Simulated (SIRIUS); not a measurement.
# TiSeS (P1) in SIRIUS: further runs, part 2 of 3

SIRIUS 7.10.0. Earlier steps stand in the parts before.

### Step 3. Single point, PBE

sirius.json reads:

```json
{
  "control": {
    "processing_unit": "cpu",
    "verbosity": 2,
    "num_bands_to_print": 31,
    "print_forces": true,
    "print_stress": true
  },
  "parameters": {
    "electronic_structure_method": "pseudopotential",
    "xc_functionals": ["XC_GGA_X_PBE", "XC_GGA_C_PBE"],
    "gk_cutoff": 10.2,
    "pw_cutoff": 20.4,
    "ngridk": [4, 4, 2],
    "shiftk": [0, 0, 0],
    "smearing": "fermi_dirac",
    "smearing_width": 0.0018374661,
    "num_bands": 31,
    "num_mag_dims": 0,
    "num_dft_iter": 100,
    "energy_tol": 1e-08,
    "density_tol": 1e-06
  },
  "iterative_solver": {
    "type": "davidson",
    "min_tolerance": 1e-09,
    "tolerance_scale": [0.1, 0.25]
  },
  "mixer": {
    "type": "anderson",
    "beta": 0.7,
    "max_history": 8
  },
  "settings": {
    "tol_ne": 1e-10,
    "pseudo_grid_cutoff": 6.5
  },
  "unit_cell": {
    "lattice_vectors": [
      [6.659785677441, -0.050471617919, 0.006448917167],
      [-3.373602534685, 5.749559348575, 0.019213204557],
      [0.011428742348, 0.045915450438, 11.529813972126]
    ],
    "atom_coordinate_units": "lattice",
    "atom_types": ["Ti", "Se", "S"],
    "atom_files": {
      "Ti": "Ti.json",
      "S": "S.json",
      "Se": "Se.json"
    },
    "atoms": {
      "Ti": [
        [0.33414643, 0.66638873, 0.98710478]
      ],
      "Se": [
        [0.66634862, 0.33230617, 0.24375724]
      ],
      "S": [
        [0.99950495, 0.0013051, 0.76913896]
      ]
    }
  }
}
```

Potentials or basis: PseudoDojo 0.5 PBE stringent (scalar relativistic).

Launch:

```
upf_to_json Ti.upf
upf_to_json S.upf
upf_to_json Se.upf
OMP_NUM_THREADS=1 sirius.scf --input=sirius.json --output=out.json --task=0
```

The log of the run:

```text
[info] SIRIUS version : 7.10.0
[info] number of MPI ranks           : 1
[info] MPI grid                      : 1 1
[info] maximum number of OMP threads : 1
[fft] FFT context for density and potential
[fft] =====================================
[fft]   comm size                             : 1
[fft]   plane wave cutoff                     : 20.4
[fft]   grid size                             : 48 48 80   total : 184320
[fft]   grid limits                           : -23 24   -23 24   -39 40
[fft]   number of G-vectors within the cutoff : 31513
[fft]   local number of G-vectors             : 31513
[fft]   number of G-shells                    : 31513
[fft] FFT context for coarse grid
[fft] =====================================
[fft]   comm size                             : 1
[fft]   plane wave cutoff                     : 20.4
[fft]   grid size                             : 48 48 80   total : 184320
[fft]   grid limits                           : -23 24   -23 24   -39 40
[fft]   number of G-vectors within the cutoff : 31513
[fft]   local number of G-vectors             : 31513
[fft]   number of G-shells                    : 31513
[unit cell] lattice vectors
[unit cell]   a1 :       6.6597856774     -0.0504716179      0.0064489172
[unit cell]   a2 :      -3.3736025347      5.7495593486      0.0192132046
[unit cell]   a3 :       0.0114287423      0.0459154504     11.5298139721
[unit cell] reciprocal lattice vectors
[unit cell]   b1 :       0.9476687932      0.5560632117     -0.0031537851
[unit cell]   b2 :       0.0083233077      1.0977100338     -0.0043796869
[unit cell]   b3 :      -0.0005439251     -0.0021402369      0.5449602057
[unit cell] unit cell volume :       439.51567740 [a.u.^3]
[unit cell] 1/sqrt(omega)    :         0.04769939
[unit cell] MT volume        :         0.00000000 ( 0.00%)
[unit cell] IT volume        :       439.51567740 (100.00%)
[unit cell] number of atom types : 3
[unit cell] type id : 0 symbol : Ti mt_radius :  15.850000 num_atoms : 1
[unit cell] type id : 1 symbol : Se mt_radius :  12.130000 num_atoms : 1
[unit cell] type id : 2 symbol :  S mt_radius :  11.470000 num_atoms : 1
[unit cell] total number of atoms : 3
[unit cell] number of symmetry classes : 3
[unit cell] number of PAW atoms : 0
[unit cell] atom id  type id  class id             position                      vector_field
[unit cell] ------------------------------------------------------------------------------------------
[unit cell]      0        0        0      0.33415   0.66639   0.98710      0.00000   0.00000   0.00000
[unit cell]      1        1        1      0.66635   0.33231   0.24376      0.00000   0.00000   0.00000
[unit cell]      2        2        2      0.99950   0.00131   0.76914      0.00000   0.00000   0.00000
[unit cell] atom id         position (Cartesian, a.u.)
[unit cell] ---------------------------------------------
[unit cell]      0      -0.011506    3.859900   11.396093
[unit cell]      1       3.319456    1.888175    2.821158
[unit cell]      2       6.660876   -0.007628    8.874500
[... 370 lines left out ...]
[diagonalize] ik:   19   -7.316562   -5.093295   -5.092912   -5.091511   -1.808745   -1.425141   -1.425050   -1.423942   -1.423580   -1.423079   -0.938423   -0.935419   -0.934911   -0.142418   -0.135051    0.118629    0.151094    0.210653    0.211265    0.256199    0.269429    0.310951    0.359390    0.370533    0.433351    0.450718    0.515021    0.539268    0.581682    0.643972    0.703796
[find] Charges and magnetic moments
[find] --------------------------------------------------------------------------------
[find] total charge          : 42.000000
[find] Energy
[find] --------------------------------------------------------------------------------
[find] valence_eval_sum               :     -66.76385684
[find] <rho|V^{XC}>                   :     -46.50037967
[find] <rho|E^{XC}>                   :     -40.70150638
[find] <mag|B^{XC}>                   :       0.00000000
[find] <rho|V^{H}>                    :     368.65997743
[find] one-electron contribution      :    -388.92345460 (Ha),    -777.84690919 (Ry)
[find] hartree contribution           :     184.32998871
[find] xc contribution                :     -40.70150638
[find] ewald contribution             :    -163.45577750
[find] PAW contribution               :       0.00000000
[find] smearing (-TS)                 :      -0.00051533
[find] SCF correction                 :      -0.00000205
[find] Total energy                   :    -408.75075181 (Ha),    -817.50150363 (Ry)
[find] Free energy (E-TS)             :    -408.75126715 (Ha),    -817.50253430 (Ry)
[find] band gap (eV)                  :       0.00000000
[find] Efermi                         :       0.31444320
[find] iteration : 14, RMS : 5.954420732150e-08, energy difference : -3.133493464702e-09
[find] Hartree energy of density residual : 3.721447047261e-12
[find] bands are converged : true
[find] iterative solver converged : true
[find] converged after 15 SCF iterations!
[find] Charges and magnetic moments
[find] --------------------------------------------------------------------------------
[find] total charge          : 42.000000
[find] Energy
[find] --------------------------------------------------------------------------------
[find] valence_eval_sum               :     -66.76385684
[find] <rho|V^{XC}>                   :     -46.50037967
[find] <rho|E^{XC}>                   :     -40.70150638
[find] <mag|B^{XC}>                   :       0.00000000
[find] <rho|V^{H}>                    :     368.65997743
[find] one-electron contribution      :    -388.92345460 (Ha),    -777.84690919 (Ry)
[find] hartree contribution           :     184.32998871
[find] xc contribution                :     -40.70150638
[find] ewald contribution             :    -163.45577750
[find] PAW contribution               :       0.00000000
[find] smearing (-TS)                 :      -0.00051533
[find] SCF correction                 :      -0.00000205
[find] Total energy                   :    -408.75075181 (Ha),    -817.50150363 (Ry)
[find] Free energy (E-TS)             :    -408.75126715 (Ha),    -817.50253430 (Ry)
[find] band gap (eV)                  :       0.00000000
[find] Efermi                         :       0.31444320
[ground_state] === stress tensor components [kbar] ===
[ground_state] === stress_kin ===
[ground_state] -77286.420156   -4.645893   15.182092
[ground_state]    -4.645893-77278.838407   -0.369506
[ground_state]    15.182092   -0.369506-77490.963443
[ground_state] === stress_har ===
[ground_state] -55977.323314 -203.266847  188.490694
[ground_state]  -203.266847-55980.199314 -204.540736
[ground_state]   188.490694 -204.540736-11432.269143
[ground_state] === stress_ewald ===
[ground_state] 19932.905915 -307.497172  351.486977
[ground_state]  -307.49717219960.721069 -244.820768
[ground_state]   351.486977 -244.82076869523.047377
[ground_state] === stress_vloc ===
[ground_state] 71839.043589  504.484971 -545.546840
[ground_state]   504.48497171800.703158  450.493845
[ground_state]  -545.546840  450.493845-22163.885820
[ground_state] === stress_xc ===
[ground_state]  4218.174701   -0.271194    0.643237
[ground_state]    -0.271194 4218.454711   -0.101572
[ground_state]     0.643237   -0.101572 4221.149242
[ground_state] === stress_core ===
[ground_state]  4109.255820   -0.027247   -0.171971
[ground_state]    -0.027247 4109.062670    0.030812
[ground_state]    -0.171971    0.030812 4109.454092
[ground_state] === stress_nonloc ===
[ground_state] 33172.625829    4.453798   -3.748275
[ground_state]     4.45379833175.565920    0.870775
[ground_state]    -3.748275    0.87077533202.539467
[ground_state] === stress_us_nl ===
[ground_state] 33172.625829    4.453798   -3.748275
[ground_state]     4.45379833175.565920    0.870775
[ground_state]    -3.748275    0.87077533202.539467
[ground_state] === stress_total ===
[ground_state]     8.262384   -6.769583    6.335915
[ground_state]    -6.769583    5.469807    1.562850
[ground_state]     6.335915    1.562850  -30.928228
[ground_state] ==== total Forces in Ha/bohr =====
[ground_state] atom:    0, force:       0.0001437     -0.0003058     -0.0069411
[ground_state] atom:    1, force:      -0.0017198     -0.0002273      0.0094048
[ground_state] atom:    2, force:       0.0015699      0.0005576     -0.0024606
[ground_state] ==== ultrasoft contribution from Qij =====
[ground_state] atom:    0, force:       0.0000000      0.0000000      0.0000000
[ground_state] atom:    1, force:       0.0000000      0.0000000      0.0000000
[ground_state] atom:    2, force:       0.0000000      0.0000000      0.0000000
[ground_state] ==== non-local contribution from Beta-projector =====
[ground_state] atom:    0, force:       0.0016148     -0.0006065      0.0344623
[ground_state] atom:    1, force:       0.0026369     -0.0015946     -0.3283457
[ground_state] atom:    2, force:       0.0029756      0.0005275      0.0488812
[ground_state] ==== contribution from local potential =====
[ground_state] atom:    0, force:      -0.0968694     -0.0395520     13.4154036
[ground_state] atom:    1, force:       0.1540409      0.0547850    -19.0958400
[ground_state] atom:    2, force:      -0.0640797     -0.0136073      5.9220302
[ground_state] ==== contribution from core density =====
[ground_state] atom:    0, force:      -0.0000853      0.0000318     -0.0013995
[ground_state] atom:    1, force:      -0.0000083      0.0000566      0.0050236
[ground_state] atom:    2, force:      -0.0002314     -0.0000164     -0.0002122
[ground_state] ==== Ewald forces from ions =====
[ground_state] atom:    0, force:       0.0954836      0.0398207    -13.4554105
[ground_state] atom:    1, force:      -0.1583891     -0.0534745     19.4285702
[ground_state] atom:    2, force:       0.0629055      0.0136537     -5.9731597
[~DFT_ground_state] local op. applied: 23697
[~DFT_ground_state] evp. work count: 3167.61
[~DFT_ground_state] number of iterative solver steps: 1397
```

It took 3.2 min on 1 thread of Arm Neoverse V1, shared host; peak memory 0.62 GiB.

Results:

| Quantity | Value |
| --- | --- |
| Free energy | -11122.6886 eV |
| Pressure | 0.6 GPa |
| Largest force | 0.492 eV/Å |
| Band gap on the k mesh | none (metal or under the smearing width) |

Forces on the atoms (eV/Å):
```
Ti   0.007 -0.016 -0.357
Se  -0.088 -0.012  0.484
S    0.081  0.029 -0.127
```

Caveat: the k mesh is coarse (spacing up to 0.52 Å⁻¹), so the values aren't converged.

### Step 4. Single point, PBE

sirius.json, as its differences from that of step 3:

```diff
@@ -4,3 +4,3 @@
     "verbosity": 2,
-    "num_bands_to_print": 31,
+    "num_bands_to_print": 20,
     "print_forces": true,
@@ -11,4 +11,4 @@
     "xc_functionals": ["XC_GGA_X_PBE", "XC_GGA_C_PBE"],
-    "gk_cutoff": 10.2,
-    "pw_cutoff": 20.4,
+    "gk_cutoff": 6.4,
+    "pw_cutoff": 20.0,
     "ngridk": [4, 4, 2],
@@ -17,3 +17,3 @@
     "smearing_width": 0.0018374661,
-    "num_bands": 31,
+    "num_bands": 20,
     "num_mag_dims": 0,
@@ -34,4 +34,3 @@
   "settings": {
-    "tol_ne": 1e-10,
-    "pseudo_grid_cutoff": 6.5
+    "tol_ne": 1e-10
   },
```

Potentials or basis: GBRV 1.5 PBE (ultrasoft).

Launch:

```
upf_to_json ti_pbe_v1.4.uspp.F.UPF
upf_to_json s_pbe_v1.4.uspp.F.UPF
upf_to_json se_pbe_v1.uspp.F.UPF
OMP_NUM_THREADS=1 sirius.scf --input=sirius.json --output=out.json --task=0
```

Run time: 44 s. Hardware: 1 thread of Arm Neoverse V1, shared host; peak memory 0.75 GiB.

It converged, with:

| Property | Result |
| --- | --- |
| Free energy | -2547.1266 eV |
| Pressure | 0.5 GPa |
| Largest force | 0.497 eV/Å |
| Band gap on the k mesh | none (metal or under the smearing width) |

Forces on the atoms (eV/Å):
```
Ti   0.008 -0.016 -0.361
Se  -0.088 -0.013  0.489
S    0.080  0.029 -0.129
```

Stress tensor (GPa, compression positive):
```
-0.95  0.68 -0.63
 0.68 -0.68 -0.16
-0.63 -0.16  2.98
```

Caveat: the k mesh is coarse (spacing up to 0.52 Å⁻¹), so the values aren't converged.

[end of part 2 of 3]
